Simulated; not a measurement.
## Ti₃AlN: do energies and stresses tell the same story?

The calculation used DFT PBE, scalar-relativistic, plane waves, PAW.

Plane waves to 420 eV, a k mesh through Γ of 10×10×10 on the computed 5-atom cell and Gaussian smearing (0.10 eV); no spin polarisation.

Relaxed cell: Pm-3m, a = 4.127 Å, b = 4.127 Å, c = 4.127 Å, α = 90.00°, β = 90.00°, γ = 90.00°, 5 atoms in the primitive cell. Whether it is the stable form of this composition wasn't checked.

Energies at zero smearing and pressures from the stress tensor, at volumes with shape and atoms relaxed:
```tsv
V (Å³/atom)	E − E(first) (meV/atom)	P (GPa)
12.368	0.00	26.90
12.790	-59.43	18.54
13.212	-98.50	11.38
13.633	-120.11	5.26
14.055	-126.78	0.01
14.477	-120.65	-4.49
14.898	-103.56	-8.34
15.460	-66.39	-12.63
```

**Question.** Check P = −dE/dV between neighbouring volumes, and get the bulk modulus from the pressures alone.

**Answer.** With 1 eV/Å³ = 160.2 GPa:
| middle V (Å³/atom) | −ΔE/ΔV (GPa) | mean P (GPa) |
| --- | --- | --- |
| 12.579 | 22.583 | 22.719 |
| 13.001 | 14.844 | 14.959 |
| 13.422 | 8.212 | 8.319 |
| 13.844 | 2.537 | 2.632 |
| 14.266 | -2.330 | -2.240 |
| 14.687 | -6.495 | -6.415 |
| 15.179 | -10.593 | -10.486 |

The two differ by 0.14 GPa at most. The mean of two end pressures misses the average over a step by about ΔV² P″/12, up to 0.11 GPa here; with that taken off 0.03 GPa remains. The stress is the derivative of the free energy, not of the energy at zero smearing, and with free energies 0.00 GPa remains. Around V = 14.055 Å³/atom, the two neighbours give B = −V ΔP/ΔV = 14.055 × 9.74 / 0.843 = 162.4 GPa, against B0 = 161.7 GPa from the Birch–Murnaghan fit of the energies.

A ferromagnetic start lost its moments in a first run, so spin was left out; other magnetic orders weren't tried.

Wall times with 5 atoms in the input, where recorded: PBE single point (8 runs), 5.6 s to 1.7 min each; PBE cell relaxation, 34 s. They ran on one thread of Intel Xeon Platinum 8259CL (Skylake/Cascade Lake). Launch command: `dft run input.yaml --threads 1 --pin off --max-ram 2560MiB --backend cpu --events-out ev --progress --plain --runs-dir out`. This isn't a like-for-like benchmark. The hosts were shared, so the times are rough. The program was a development build.
